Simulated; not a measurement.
From three elastic constants to directional properties of ZrB

Computed with an electronic-structure code, DFT PBE, scalar-relativistic, plane waves, PAW. Cutoff 420 eV, 14×14×14 k-points (Γ-centred), Fermi-Dirac smearing of 0.15 eV. No spin polarisation.

The cell, relaxed at this level:
```
Zr B
1.0
     0.00000    2.45325    2.45325
     2.45325    0.00000    2.45325
     2.45325    2.45325    0.00000
Zr B
1 1
Direct
  0.00000 0.00000 0.00000
  0.50000 0.50000 0.50000
```

In a metal, frequencies and elastic constants depend on the k mesh and the smearing, soft modes and shear constants most.

With ions relaxed, on the cubic axes: C11 = 353.9, C12 = 61.5, C44 = 52.8 GPa. The density is 5.738 g/cm³.

Question: Is the crystal stable against strain, and how anisotropic is it?

Answer: Born's conditions hold: C11 + 2C12 = 476.9, C11 − C12 = 292.3 and C44 = 52.8 GPa are all positive. B = (C11 + 2C12)/3 = 159.0 GPa. The two shear moduli are C44 and C′ = (C11 − C12)/2 = 146.2 GPa, so Zener's ratio is A = C44/C′ = 0.36: the shear C44 is the soft one, as in NaCl, KCl, the halide perovskites and the bcc metals V, Nb, Cr and Mo. The Cauchy pressure C12 − C44 is 8.7 GPa; it would vanish for pair forces between atoms on inversion centres at zero pressure, and a positive value is usual with metallic or many-body binding.

Question: Give the sound speeds along the three symmetry directions.

Answer: The Christoffel equation gives ρv² for each branch:
```tsv
direction	branch	ρv²	GPa	v (m/s)
[100]	L	C11	353.9	7853
[100]	T (×2)	C44	52.8	3034
[110]	L	(C11 + C12 + 2C44)/2	260.5	6738
[110]	T, u ∥ [001]	C44	52.8	3034
[110]	T, u ∥ [1-10]	(C11 − C12)/2	146.2	5047
[111]	L	(C11 + 2C12 + 4C44)/3	229.4	6323
[111]	T (×2)	(C11 − C12 + C44)/3	115.1	4478
```

Question: How does Young's modulus depend on direction?

Answer: Inverting gives S11 = 2.979, S12 = -0.441, S44 = 18.929 TPa⁻¹. Along a unit vector (l, m, n), 1/E = S11 − 2(S11 − S12 − S44/2)(l²m² + m²n² + n²l²), where the last bracket is 0, 1/4 and 1/3 for [100], [110] and [111]: E = 336, 167 and 143 GPa. With A < 1 the cube edge is stiffest. For a film on (001), the biaxial modulus is C11 + C12 − 2C12²/C11 = 394 GPa and the normal strain is −2C12/C11 = -0.35 times the in-plane one.

Wall times: PBE phonon run, 21 s; PBE elastic-constant run (2 atoms), 49 s. They ran on one thread of Intel Xeon Platinum 8488C (Sapphire Rapids). Launch command: `dft run input.yaml --threads 1 --pin off --max-ram 3072MiB --backend cpu --events-out ev --progress --plain --runs-dir out`. Each time covers all that its run computed. The hosts were shared with other jobs. The program was a development build.
